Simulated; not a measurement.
A vibration from a frozen displacement in HCl

These are results of DFT r2SCAN, scalar-relativistic, plane waves, PAW, not measurements. Cutoff 500 eV, Γ-centred 16×16×16 k-points, Gaussian smearing of 0.15 eV. No spin polarisation. Energies are free energies at this smearing, counted from the undisturbed cell; pressure is positive in compression.

Zero of the scan (as given, not relaxed at this level; it stands at -10.0 GPa, and it needn't be the usual structure):

```
H Cl
1.0
     0.00000    2.73750    2.73750
     2.73750    0.00000    2.73750
     2.73750    2.73750    0.00000
H Cl
1 1
Direct
  0.00000 0.00000 0.00000
  0.50000 0.50000 0.50000
```

Every Cl atom is moved by x along the Cartesian unit vector (0.000, -0.707, -0.707); the cell and all other atoms stay fixed. The cell's volume is 41.03 Å³; the moved atoms weigh 35.450 u together and the others 1.008 u. Some rows repeat others by symmetry and weren't run.

| x (Å) | ΔE (meV/cell) | total force on the moved atoms along the move (eV/Å) | pressure (GPa) |
| --- | --- | --- | --- |
| -0.5000 | -436.57 | -1.4771 | -10.6370 |
| -0.4375 | -347.09 | -1.3821 | -10.5274 |
| -0.3750 | -264.31 | -1.2626 | -10.4197 |
| -0.3125 | -189.79 | -1.1175 | -10.3179 |
| -0.2500 | -125.18 | -0.9454 | -10.2262 |
| -0.1875 | -72.22 | -0.7446 | -10.1488 |
| -0.1250 | -32.71 | -0.5153 | -10.0894 |
| -0.0625 | -8.27 | -0.2636 | -10.0509 |
| 0.0000 | 0.00 | 0.0000 | -10.0371 |
| 0.0625 | -8.27 | 0.2636 | -10.0509 |
| 0.1250 | -32.71 | 0.5153 | -10.0894 |
| 0.1875 | -72.22 | 0.7446 | -10.1488 |
| 0.2500 | -125.18 | 0.9454 | -10.2262 |
| 0.3125 | -189.79 | 1.1175 | -10.3179 |
| 0.3750 | -264.31 | 1.2626 | -10.4197 |
| 0.4375 | -347.09 | 1.3821 | -10.5274 |
| 0.5000 | -436.57 | 1.4771 | -10.6370 |

What frequency belongs to this motion?

The force constant is k = −dF/dx = -4.218 eV/Å², from the parabola through x = -0.0625, 0 and 0.0625. In every cell the moved atoms swing against the rest, so the mass is μ = m₁m₂/(m₁ + m₂) = 0.980 u, and ν̃ = 521.5 cm⁻¹ × √(|k|/μ) = 1082i cm⁻¹, at this cell's pressure of -10.0 GPa. To first order in x, and within 1 %, the force on every atom lies along the move and, within each of the two groups, in proportion to the atom's mass, so this is itself a mode at the zone centre of this cell, taken without macroscopic field (the transverse frequency in a polar insulator).

Where does the displacement stop?

Not within the scan: the energy still falls at its end, so along this line the minimum lies further out.

The gap closes along the scan, which can put kinks into the curve.

Timing: 9 of the runs behind this (r2SCAN single point; inputs of 2 atoms) took 5.5 to 55 s of wall time each (median 37 s), on one thread of Arm Neoverse V2. Launch command: `dft run input.yaml --threads 1 --pin off --max-ram 2560MiB --backend cpu --events-out ev --progress --plain --runs-dir out`. The hosts were shared, so the times are rough. The program was a development build.
